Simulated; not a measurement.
HfBrN, single run

Run with:

```bash
dft run input.yaml --threads 1 --pin off --max-ram 2560MiB --backend cpu --events-out ev --progress --plain --runs-dir out
```

The input file (plane waves):

```yaml
crystal:
  lattice:
    - [4.089776, 0.0, 0.0]
    - [0.0, 3.537783, 0.0]
    - [0.0, 0.0, 8.587884]
  atoms:
    - { symbol: Br, position: [0.25, 0.25, 0.3393] }
    - { symbol: Br, position: [0.75, 0.75, 0.6607] }
    - { symbol: "N", position: [0.25, 0.25, 0.959] }
    - { symbol: "N", position: [0.75, 0.75, 0.041] }
    - { symbol: Hf, position: [0.25, 0.75, 0.1] }
    - { symbol: Hf, position: [0.75, 0.25, 0.9] }
  symmetry: { tolerance: 0.0003 }
kpoints:
  mp_grid: { grid: [5, 5, 2], shift: [0.5, 0.5, 0.5] }
magnetization:
  spin_polarized: false
scf:
  occupations: { method: fermi_dirac }
hamiltonian:
  pseudopotentials: { kind: paw }
  xc: pbesol
basis:
  ecutwfc: 420
output:
  forces: true
  stress: true
  eigenvalues: true
  write_density: true
  write_potential: true
  elf: true
  volumetric_format: npy
```

Origin of the cell: a database entry, scaled a little.

The smearing width isn't typed, so it takes its default of 0.1 eV.

Output (shortened):

```
Pseudopotentials: kind: paw
Pseudopotential: Br, paw, valence charge 7, recommended cutoff 420 eV (normal), Br.paw
Pseudopotential: N, paw, valence charge 5, recommended cutoff 420 eV (normal), N.paw
Pseudopotential: Hf, paw, valence charge 26, recommended cutoff 420 eV (normal), Hf.paw
Functional definition: PBEsol
  exchange = pbesol_x
  correlation = pbesol_c
Crystal: 6 atoms, lattice volume = 124.256 Å³
Basis set: ecut = 420 eV, 2403 PW (Γ), exchange–correlation on 60×48×120 points (8 copies of the dense FFT grid, shifted against one another)
Bands: 46, of which v1, the nominal top of the filled ones, is band 38 counted from 1 (37 counted from 0)
Symmetry: 8 space group operations
Space group: Pmmn (ITA 59), of the structure as read, at distance tolerance 1.5e-3 Å
k-points: 9 of 50
[… 8 lines left out …]
Initial density: superposition of atomic densities (neutral atoms: chi_scale 0, normalization atom), corrected by the library's trained network
Functional: x = pbesol(κ = 0.804, μ = 0.123457), c = pbesol(β = 0.046)
SCF iter   1: F=—  HF=-37436.266903 eV  Δρ=8.90e-3  dr2=1.09e-1
SCF iter   2: F=—  HF=-37436.242471 eV  Δρ=2.33e-3  dr2=7.47e-3  defer=6
SCF iter   3: F=—  HF=-37436.241539 eV  Δρ=9.95e-4  dr2=1.21e-3  defer=6
SCF iter   4: F=—  HF=-37436.241723 eV  Δρ=4.12e-4  dr2=1.71e-4  defer=6
SCF iter   5: F=—  HF=-37436.241715 eV  Δρ=1.34e-4  dr2=2.01e-5  defer=6
SCF iter   6: F=—  HF=-37436.241738 eV  Δρ=4.03e-5  dr2=2.59e-6  defer=6
SCF iter   7: F=—  HF=-37436.241741 eV  Δρ=1.87e-5  dr2=4.54e-7  defer=6
SCF iter   8: F=-37436.241741 eV  HF=-37436.241741 eV  Δρ=2.30e-6  dr2=1.16e-8
SCF 1 converged in 8 iterations: F = -37436.241741 eV  dr2 = 1.16e-8
SCF converged after 8 iterations
Free energy (F): -37436.241741 eV
Harris-Foulkes:  -37436.241741 eV  (|F-HF|=1.80e-8)
Internal energy: -37436.241740 eV  (E = F + TS)
E sigma→0 (E₀):  -37436.241741 eV
Entropy (-TS):   -0.000001 eV (-0.000 meV/atom)
Fermi energy:    9.894406 eV
--- Per-component energies (eV) ---
  E_band       = -426.007779
  E_kinetic    = 1372.949107
  E_local      = -21854.052827  (includes V_loc(G=0)·N_el)
  E_nonlocal   = -2241.867463
  E_hartree    = 10205.103770
  E_xc         = -1237.707382
  E_vxc        = -891.927370  (∫ρ·V_xc dr)
  E_paw        = -18265.097338  (= ΣΔE_a)
  E_vpaw       = 2778.676064  (= ΣTr[D̂ρ^β])
  E_aug_tail   = 0.000181  (compensation charges beyond the density's cutoff)
  E_ewald      = -5418.312710
  E_core_change = 2.742921  (= ΣΔE_core)
  E_smearing   = -0.000001  (= −TS)
  Σ components = -37436.241741   (vs F -37436.241741, Δ=0.00e0)
--- Forces (eV/Å), atoms counted from 1 ---
  atom   1  Br     0.000000    -0.000000    -0.013387
  atom   2  Br     0.000000     0.000000     0.013387
  atom   3  N      0.000000     0.000000     0.423100
  atom   4  N      0.000000    -0.000000    -0.423100
  atom   5  Hf     0.000000    -0.000000    -0.161615
  atom   6  Hf     0.000000     0.000000     0.161615
  max |Σ_I F_I| component: 5.55e-17 eV/Å
--- Stress (GPa, compression-positive) ---
        1.583949       0.000000      -0.000000
        0.000000      -0.851311      -0.000000
       -0.000000      -0.000000      -0.171948
  P = ⅓ Tr σ = 0.1869 GPa (1.869 kbar)
```

Caveats: no spin-orbit coupling, though heavy elements are present.

Time: 2 s on 1 thread of AMD EPYC 9R45 96-Core Processor (Zen 5), on a shared host, peak memory 0.53 GiB, from the program's own first density.
